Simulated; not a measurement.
## Does relaxation matter for the field gradients of Sr₄Al₆WO₁₆?

Start: an entry of the Crystallography Open Database (COD), taken as it stands.

```cif
data_Sr4Al6WO16
_symmetry_space_group_name_H-M 'I-43m'
_symmetry_Int_Tables_number 217
_cell_length_a 9.4200
_cell_length_b 9.4200
_cell_length_c 9.4200
_cell_angle_alpha 90.000
_cell_angle_beta 90.000
_cell_angle_gamma 90.000
loop_
_atom_site_label
_atom_site_type_symbol
_atom_site_symmetry_multiplicity
_atom_site_Wyckoff_symbol
_atom_site_fract_x
_atom_site_fract_y
_atom_site_fract_z
Sr Sr 8 c 0.2400 0.2400 0.2400
Al Al 12 d 0.2500 0.5000 0.0000
W W 2 a 0.0000 0.0000 0.0000
O12 O 24 g 0.1400 0.4500 0.1400
O24 O 8 c 0.3800 0.3800 0.3800
```

One atom of each set is listed; the run and its k-mesh use a cell of 27 atoms with edges of 8.16, 8.16, 8.16 Å.

Method: Kohn–Sham DFT, PBE, plane waves and PAW, scalar-relativistic, 420 eV cutoff, Γ-centred 4×4×4 k-points, Fermi–Dirac smearing 0.02 eV.

The largest force at the start is 6.4 eV/Å. Relaxing the ions at fixed cell moves them by 0.481 Å at most (atom 13, O) and 0.328 Å rms.

```csv
site,moved (Å),first shell before,first shell after,V_zz before (10²¹ V/m²),η before
Sr,0.038,4 O at 2.28–2.38 Å,7 O at 2.42–2.69 Å,8.74,0.00
Al,0.000,4 O at 1.74 Å,4 O at 1.73 Å,-0.79,0.00
O12,0.481,"2 Al at 1.74 Å, angle 146°","2 Al at 1.73 Å, angle 148°",3.61,0.72
O24,0.176,"1 W at 1.96 Å, 1 Sr at 2.28 Å, angle 180°",1 W at 1.78 Å,3.50,0.00
```

Q: How do the gradients change?

A: 

| site | V_zz after | η after | change of V_zz |
| --- | --- | --- | --- |
| Sr | 8.98 | 0.00 | +0.24 |
| Al | 1.89 | 0.00 | +2.68 |
| O12 | 2.27 | 0.72 | -1.34 |
| O24 | 0.95 | 0.00 | -2.55 |

The largest change of V_zz is on Al, from -0.79 to 1.89. In per cent, |V_zz| changes by +3 on Sr, -73 to -37 on O (all sites that start above 0.5, bar those whose gradient vanishes or changes sign or whose main axis turns by over 40°). On O12 V_xx and V_yy change places (or their axes turn by over 50°), so the two values of η hide a larger change. V_zz changes sign on Al (same axis). Sites without a gradient aren't listed. Forces this large mark an entry whose positions are poorly determined or wrongly transcribed.

Without spin–orbit coupling the gradients at and beside W can be off by some per cent, at some sites by more.
Before: The database positions are far from the calculated equilibrium, so these values describe the entry as written and may be far from the real compound's.
After: At this cell the PBE pressure is 6 GPa, so with PBE the cell would grow if it were relaxed. The database positions were far from equilibrium, so the relaxed structure may not be the compound's real one.

Cost: of two timed runs behind this (inputs of 27 atoms), the shorter needed 34 s of wall time and the longer 2.4 min, on one thread of Intel Xeon Platinum 8488C (Sapphire Rapids). Launch command: `dft run input.yaml --threads 1 --pin off --max-ram 3072MiB --backend cpu --events-out ev --progress --plain --runs-dir out`. The hosts were shared, so the times are rough. The program was a development build.
